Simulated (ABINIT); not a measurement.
The system is TiAs.

```
As Ti
1.0
     3.68019    0.00000    0.00000
    -1.84009    3.18714    0.00000
     0.00000    0.00000    6.02367
As Ti
2 2
Direct
  0.33333 0.66667 0.25000
  0.66667 0.33333 0.75000
  0.00000 0.00000 0.00000
  0.00000 0.00000 0.50000
```

The cell is a database's computed one.

| Quantity | Value |
| --- | --- |
| Program | ABINIT 10.8.3 (patched build) |
| Task | relaxation of cell and atoms |
| Functional | PBEsol |
| Potentials or basis | JTH PAW PBE v2.0 |
| Cutoff | 408 eV |
| k mesh | 8 × 8 × 5 |
| Occupations | fermi-dirac, width 0.05 eV |
| Spin | no spin polarisation |

At the start: pressure -3.2 GPa; volume 17.66 Å³/atom.

Q: Where does the relaxation end?

A: Over 6 steps the energy falls by 8.2 meV/atom and the volume is 17.11 Å³/atom (-3.1 %); space group P6_3/mmc (No. 194, to 0.05 Å).

Step by step:
```
step  energy change (eV)  largest force (eV/Å)  pressure (GPa)  volume (Å³)
   1              0.0000                0.0000           -3.22        70.65
   2             -0.0125                0.0000           -2.09        69.96
   3             -0.0239                0.0000            0.35        68.56
   4             -0.0252                0.0000            0.38        68.52
   5             -0.0328                0.0000            0.11        68.40
   6             -0.0328                0.0000            0.01        68.45
```

Final structure:
```
As Ti
1.0
     3.59440    0.00000    0.00000
    -1.79720    3.11284    0.00000
     0.00000    0.00000    6.11767
As Ti
2 2
Cartesian
  0.0000 2.0752 1.5294
  1.7972 1.0376 4.5883
  0.0000 0.0000 0.0000
  0.0000 0.0000 3.0588
```

Caveat: the PAW data sets were made with another functional, which shifts forces and pressure a little.

The PBEsol cell relaxation behind this (4 atoms in its input) took 6.7 min on one thread of Intel Xeon Platinum 8488C (Sapphire Rapids). Command: `abinit run.abi > log 2>&1`. The host was shared, so the time is rough.
